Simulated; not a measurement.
# CF₂ on several surfaces: where does it stick?

Plane-wave DFT, PBE+D3(BJ), scalar-relativistic PAW potentials, cutoff 420 eV, no spin-orbit coupling; no spin polarisation. One CF₂ on the relaxed slab of each surface, relaxed from 2 starts; the lowest end is kept. E_ads counts from the clean slab and the free molecule, negative is bound, no zero-point or thermal terms.

| surface | area per molecule (Å²) | slab thickness (Å) |
| --- | --- | --- |
| ZnO (P6_3mc)(100), top plane ZnO | 34 | 6.6 |
| Si₃N₄ (P6_3/m)(100), top plane Si closed with OH | 44 | 5.4 |
| CoSi₂ (Fm-3m)(111), top plane Si | 49 | 4.6 |
| Si (Fd-3m)(100), top plane Si in dimers | 59 | 6.8 |

Problem. Order the surfaces by binding, and say what becomes of the molecule.

Solution.
```tsv
surface	E_ads (eV)	ends as	lowest atom over the slab (Å)
Si (Fd-3m)(100), top plane Si in dimers	-2.44	one piece	1.06
ZnO (P6_3mc)(100), top plane ZnO	-2.25	one piece	0.97
CoSi₂ (Fm-3m)(111), top plane Si	-1.99	one piece	1.23
Si₃N₄ (P6_3/m)(100), top plane Si closed with OH	-0.38	one piece	0.34
```

Problem. What does that mean for selective growth or etching at 500 K?

Solution. Where it stays in one piece the residence time is τ = 10⁻¹³ s × exp(−E_ads/k_BT): Si (Fd-3m)(100), top plane Si in dimers 10^12 s, ZnO (P6_3mc)(100), top plane ZnO 10^10 s, CoSi₂ (Fm-3m)(111), top plane Si 10^7 s, Si₃N₄ (P6_3/m)(100), top plane Si closed with OH 10^-9 s. Times of over a second mean that it doesn't desorb within a process step: it stays, reacts or is displaced. The spread of 2.06 eV between the strongest and the weakest surface is 48 k_BT, which favours Si (Fd-3m)(100), top plane Si in dimers. Selectivity in a process also hangs on barriers, coverage, defects and the groups that really cover the surface; few starts were tried, so lower ends can exist.

Spin was left out for CoSi₂ (Fm-3m)(111), top plane Si, where a magnetic state may lie lower. Slabs are thin, meshes coarse (errors of a tenth or two of an eV), and their faces ideal or simply closed, not reconstructed as in a reactor.

Cost: about 200 core-minutes for the runs cited, on Intel Xeon 6975P-C (Granite Rapids), Intel Xeon Platinum 8259CL (Skylake/Cascade Lake) (shared hosts).